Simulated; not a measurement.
**A point defect in SnSe**

The calculation used DFT PBE, scalar-relativistic, plane waves, PAW. Run with 420 eV cutoff, 2×2×2 k-mesh, Gaussian smearing of 0.01 eV, collinear spin.

Host crystal, relaxed:

```
Sn Se
1.0
    11.78476    0.00000    0.00000
     0.00000    4.20539    0.00000
     0.00000    0.00000    4.56728
Sn Se
4 4
Direct
  0.62118 0.75000 0.38360
  0.87882 0.25000 0.88360
  0.37882 0.25000 0.61640
  0.12118 0.75000 0.11640
  0.14515 0.25000 0.52391
  0.64515 0.25000 0.97609
  0.35485 0.75000 0.02391
  0.85485 0.75000 0.47609
```

Supercell of 32 atoms, rows in host cell vectors: 0 0 2; 0 2 -1; -1 0 0. Atoms relax at the host's cell, keeping the symmetry that the supercell leaves at the site. The cell is small, so energies carry finite-size errors of tenths of an eV. The host's Kohn–Sham gap is 0.62 eV. Atoms are taken from and returned to the elements' standard states. Charged cells are corrected for image charges with the computed static dielectric tensor (mean 36.3) and aligned with the host's potential at far atoms (alignment terms reach 0.06 eV). No band-filling term is added, and the Fermi level counts from the host's valence band top.

Spin-orbit coupling is left out, which matters for the bands and energies of heavy elements. Starting moments were lost in some runs.

The defect is a foreign atom on a Sn site at (0.621, 0.750, 0.384) of the host cell.

| charge | E_f at the valence band top (eV) | over the neutral state (eV) | moment (μB) | largest move (Å) | atoms near the site |
| --- | --- | --- | --- | --- | --- |
| +1 | 2.02 | -0.36 | 0.00 | 1.25 | 1 Se at 2.50 Å, 2 Se at 2.53 Å, 1 Se at 2.58 Å, 2 Sn at 2.82 Å |
| 0 | 2.38 | 0.00 | 0.50 | 1.24 | 1 Se at 2.50 Å, 1 Se at 2.56 Å, 2 Se at 2.58 Å, 2 Sn at 2.82 Å |
| -1 | 2.84 | 0.46 | 0.00 | 1.18 | 1 Se at 2.52 Å, 1 Se at 2.55 Å, 2 Se at 2.63 Å, 2 Sn at 2.78 Å |

Among the charges computed the stable one is +1 at the valence band top, changing to 0 at 0.36 eV, changing to -1 at 0.46 eV. In charge 0, -1 the cell has partly filled bands: a level of the defect may be part filled, the carrier may sit in the host's bands, or levels may cross between the k points, so transitions that involve it are doubtful. Fractional moments come from partly filled bands of the small cell.

Which element is it? Judge by the nearest distance in charge 0 and covalent radii.
A. Mo
B. Ir
C. Sr
D. Hf
E. V

B. The nearest neighbour is Se at 2.50 Å, and the summed covalent radii with Se are 2.95 Å for Hf, 2.61 Å for Ir, 2.74 Å for Mo, 3.15 Å for Sr, 2.73 Å for V, so Ir fits best. Bonds can miss such sums by a tenth of an ångström or more.

Cost: 7 of the runs behind this took 6.6 s to 16 min of wall time each (median 30 s), on 1 to 4 threads of Arm Neoverse V2 or Intel Xeon 6975P-C (Granite Rapids), where recorded. Among them: PBE single point, 30 s on 4 threads; PBE relaxation (3 runs), 4 to 16 min each on 4 threads. Launch command of the longest: `dft run input.yaml --threads 4 --pin off --max-ram 10240MiB --backend cpu --events-out ev --progress --plain --runs-dir out`. The times give a sense of scale, and aren't a controlled comparison. Some machines were shared, and the program was a development build.
